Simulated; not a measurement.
SiTe2: convergence with k mesh

Input of the first run (k mesh 3 × 3 × 1); the others differ in this setting and in those tied to it:

input.yaml

```yaml
crystal:
  lattice:
    - [3.8004703723, 0.0, 0.0]
    - [-1.9002351861, 3.2913038887, 0.0]
    - [0.0, 0.0, 7.0790864]
  atoms:
    - { symbol: Te, position: [0.6666666667, 0.3333333333, 0.2265916] }
    - { symbol: Te, position: [0.3333333333, 0.6666666667, 0.7734084] }
    - { symbol: Si, position: [0.0, 0.0, 0.0] }
hamiltonian:
  xc: pbe
  pseudopotentials: { kind: paw, source: jth }
kpoints:
  mp_grid: { grid: [3, 3, 1] }
scf:
  occupations: { method: fermi_dirac, width: 0.05 }
output:
  forces: true
  stress: true
  eigenvalues: true
```

Potentials or basis: JTH PAW.

Launch:

```bash
$ dft run input.yaml --threads 2 --pin off --max-ram 5632MiB --backend cpu --events-out ev --progress --plain --runs-dir out
```

The cell comes from a database or a generator and needn't be the stable form of this composition.

Hardware: 2 threads of AMD EPYC (Zen 3), with other jobs on the host.

```
     k mesh  energy less the tightest run, at zero smearing (meV/atom)  pressure (GPa)  largest force (eV/Å)  SCF cycles  CPU time (s)  peak memory (GiB)
  3 × 3 × 1                                                     307.90            3.00                 0.180           8           2.4               0.34
  3 × 3 × 2                                                     286.42            2.83                 0.133           7             3               0.34
  4 × 4 × 2                                                      51.67            1.30                 0.085           8           3.5               0.34
  5 × 5 × 2                                                       6.81            0.91                 0.270           7             4               0.34
  6 × 6 × 3                                                      -2.01            0.76                 0.225           7           5.4               0.36
  7 × 7 × 4                                                     -11.22            0.70                 0.204           7           7.3               0.38
  9 × 9 × 5                                                      -2.99            0.78                 0.222           8            12               0.42
11 × 11 × 5                                                      -1.14            0.82                 0.247           8            15               0.44
13 × 13 × 6                                                       0.00            0.85                 0.247           8            25               0.49
```

Against the tightest run, the pressure stays within 0.1 GPa from 9 × 9 × 5 on; the largest force stays within 0.005 eV/Å from 11 × 11 × 5 on. Not settled before the last step: the energy (to 1 meV/atom). Meshes of other sizes hit other points, so gaps and Fermi surfaces needn't settle smoothly. The tightest run that finished is the yardstick and may itself not be fully converged.

Caveat, for the tightest run too: this functional lacks dispersion, which binds the layers, so the pressure and a relaxed spacing across them are unreliable. The run has no spin-orbit coupling, so splittings on Te are missing.
